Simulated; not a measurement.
# Mo3Se4: a trial structure relaxed

Aim: relax Mo3Se4 from this start, structure reported for this formula (R-3, No. 148), and see where it ends.

Computed with an electronic-structure code (DFT PBE, scalar-relativistic, plane waves, PAW, unless a step's input says otherwise).

It takes space group R-3 (No. 148, trigonal). Conventional cell: a = 9.545 Å, b = 9.545 Å, c = 11.210 Å, α = 90.00°, β = 90.00°, γ = 120.00°. Mo (site symmetry 1) has 5 Se at 2.55 to 2.60 Å and 4 Mo at 2.68 to 2.84 Å as nearest neighbours. Around Se (site symmetry 1) lie 4 Mo at 2.55 to 2.60 Å. Around Se (site symmetry 3) lie 3 Mo at 2.55 Å.

As a file:

```cif
data_structure
_symmetry_space_group_name_H-M 'P 1'
_symmetry_Int_Tables_number 1
_cell_length_a 6.6582
_cell_length_b 6.6582
_cell_length_c 6.6582
_cell_angle_alpha 91.579
_cell_angle_beta 91.579
_cell_angle_gamma 91.579
_cell_volume 294.83
loop_
_atom_site_label
_atom_site_type_symbol
_atom_site_fract_x
_atom_site_fract_y
_atom_site_fract_z
_atom_site_occupancy
Mo1 Mo 0.22300 0.41290 0.54610 1
Mo2 Mo 0.54610 0.22300 0.41290 1
Mo3 Mo 0.41290 0.54610 0.22300 1
Mo4 Mo 0.77700 0.58710 0.45390 1
Mo5 Mo 0.45390 0.77700 0.58710 1
Mo6 Mo 0.58710 0.45390 0.77700 1
Se1 Se 0.37920 0.12740 0.74470 1
Se2 Se 0.74470 0.37920 0.12740 1
Se3 Se 0.12740 0.74470 0.37920 1
Se4 Se 0.62080 0.87260 0.25530 1
Se5 Se 0.25530 0.62080 0.87260 1
Se6 Se 0.87260 0.25530 0.62080 1
Se7 Se 0.21370 0.21370 0.21370 1
Se8 Se 0.78630 0.78630 0.78630 1
```

The structure above is the start of the run; the results belong to its end.

Formation energies count from the elements, computed with the same settings in runs not shown here.

| quantity | value |
| --- | --- |
| cell (conventional) | a = 9.691 Å, b = 9.691 Å, c = 11.410 Å, α = 90.00°, β = 90.00°, γ = 120.00° |
| space group | R-3 (No. 148) |
| volume | 22.10 Å³/atom |
| gap on the mesh | none (metal) |
| formation energy from the elements | -0.526 eV/atom |

In words: The space group stayed R-3, and from the first guess the volume went from 21.06 to 22.10 Å³/atom. With -0.53 eV/atom it lies under the elements, which doesn't yet make it stable against other compounds of them.

**Question.** Which input and command would start the relaxation behind these results?

A: The one used for the relaxation. It is one of several that fit.

The input, input.yaml:

```yaml
crystal:
  lattice:
    - [4.7724994633, 2.7554038498, 3.73667]
    - [-4.7724994633, 2.7554038498, 3.73667]
    - [0.0, -5.5108076996, 3.73667]
  atoms:
    - { symbol: Mo, position: [0.223, 0.4129, 0.5461] }
    - { symbol: Mo, position: [0.5461, 0.223, 0.4129] }
    - { symbol: Mo, position: [0.4129, 0.5461, 0.223] }
    - { symbol: Mo, position: [0.777, 0.5871, 0.4539] }
    - { symbol: Mo, position: [0.4539, 0.777, 0.5871] }
    - { symbol: Mo, position: [0.5871, 0.4539, 0.777] }
    - { symbol: Se, position: [0.3792, 0.1274, 0.7447] }
    - { symbol: Se, position: [0.7447, 0.3792, 0.1274] }
    - { symbol: Se, position: [0.1274, 0.7447, 0.3792] }
    - { symbol: Se, position: [0.6208, 0.8726, 0.2553] }
    - { symbol: Se, position: [0.2553, 0.6208, 0.8726] }
    - { symbol: Se, position: [0.8726, 0.2553, 0.6208] }
    - { symbol: Se, position: [0.2137, 0.2137, 0.2137] }
    - { symbol: Se, position: [0.7863, 0.7863, 0.7863] }
basis:
  ecutwfc: 420
kpoints:
  mp_grid: { grid: [6, 6, 6] }
hamiltonian:
  xc: pbe
scf:
  occupations: { method: gaussian, width: 0.1 }
output:
  forces: true
  stress: true
  eigenvalues: true
relax:
  adjacent_minimum: "off"
  f_tol: 0.01
  max_steps: 80
  cell: { stress_tol: 0.05 }
```

On the command line:

```
> dft run input.yaml --threads 4 --pin off --max-ram 8192MiB --backend cpu --events-out ev --progress --plain --runs-dir out
```

Wall time of the runs with 14 atoms in the input: PBE single point, 19 s; PBE cell relaxation, 3.8 min. They ran on 4 threads of Arm Neoverse V2. Each time covers all that its run computed. The hosts were shared with other jobs. The program was a development build.
